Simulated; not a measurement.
## SiO2 (R32), zone-centre modes

The calculation used an electronic-structure code, DFT PBE, scalar-relativistic, plane waves, PAW. The runs took a 420 eV cutoff, a Γ-centred 6×6×6 mesh and Gaussian smearing (0.05 eV). No spin polarisation.

The starting cell (relaxed at this level; this form isn't the usual structure):

```xyz
9
Lattice="4.0200 2.3210 2.6319 -4.0200 2.3210 2.6319 0.0000 -4.6419 2.6319" Properties=species:S:1:pos:R:3 pbc="T T T"
Si    1.7261    0.0000    3.9478
Si   -0.8630    1.4948    3.9478
Si   -0.8630   -1.4948    3.9478
O    -1.5328    0.0000    3.9478
O     0.7664   -1.3275    3.9478
O     0.7664    1.3275    3.9478
O    -1.3428   -2.3162    2.6319
O     2.6773   -0.0048    2.6319
O    -1.3345    2.3210    2.6319
```

Harmonic modes by finite displacements of 0.02 Å, without the LO–TO term.

(1) At this geometry, is the structure stable against these modes?

(2) List the wavenumbers in cm⁻¹.

## Answers

(1) Yes: no mode is imaginary beyond 10 cm⁻¹, and only the three translations lie near zero.

(2) 0, 0, 0, 47, 150, 150, 285, 285, 319, 339, 360, 360, 400, 400, 431, 559, 688, 688, 783, 783, 802, 979, 994, 994, 1037, 1116, 1116.

Run time: a run of the PBE phonon calculation behind this took 6.3 min of wall time on 2 threads of Arm Neoverse N1, with a peak memory of 0.68 GiB. Command: `dft run input.yaml --threads 2 --pin off --max-ram 5120MiB --backend cpu --events-out ev --progress --plain --runs-dir out`. The host was shared, so the time is rough. The program was a development build.
